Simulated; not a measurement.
Crystal: Li2O.

```
O Li
1.0
     0.00000    2.32685    2.32685
     2.32685    0.00000    2.32685
     2.32685    2.32685    0.00000
O Li
1 2
Cartesian
  0.0000 0.0000 0.0000
  1.1634 1.1634 1.1634
  3.4903 3.4903 3.4903
```

The cell comes from a database or a generator and needn't be the stable form of this composition.

* Program: an electronic-structure code
* Task: relaxation of cell and atoms
* Functional: PBE
* Dispersion: D3(BJ)
* Potentials or basis: built-in PAW
* Cutoff: 420 eV (not typed: the program's choice for these potentials)
* k mesh: 10 × 10 × 10
* Occupations: fermi-dirac, width 0.05 eV
* Spin: no spin polarisation

At the start: volume 8.40 Å³/atom.

Where does the relaxation end?

It ends after 7 steps and the volume is 7.72 Å³/atom (-8.1 %); space group Fm-3m (No. 225, to 0.05 Å).

The path:
| step | energy change (eV) | largest force (eV/Å) | volume (Å³) |
| --- | --- | --- | --- |
| 1 | 0.0000 | 0.0000 | 25.20 |
| 2 | -0.0253 | 0.0000 | 24.52 |
| 3 | -0.0480 | 0.0000 | 23.11 |
| 4 | -0.0478 | 0.0000 | 23.24 |
| 5 | -0.0438 | 0.0000 | 23.24 |
| 6 | -0.0442 | 0.0000 | 23.16 |
| 7 | -0.0441 | 0.0000 | 23.16 |

Final structure:
```
O Li
1.0
     0.00000    2.26231    2.26231
     2.26231    0.00000    2.26231
     2.26231    2.26231    0.00000
O Li
1 2
Direct
  0.00000 0.00000 0.00000
  0.25000 0.25000 0.25000
  0.75000 0.75000 0.75000
```

Caveat: the plane-wave basis is chosen anew once the cell has moved, so the energies of steps on either side of that aren't comparable; the pressure holds a Pulay correction of +0.5 GPa for the finite cutoff.

Run time: the PBE+D3(BJ) cell relaxation behind this (3 atoms in its input) took 1.7 s on 2 threads of Intel Xeon 6975P-C (Granite Rapids), with a peak memory of 0.41 GiB. The command was `dft run input.yaml --threads 2 --pin off --max-ram 5632MiB --backend cpu --events-out ev --progress --plain --runs-dir out`. The host was shared, so the time is rough. The program was a development build.
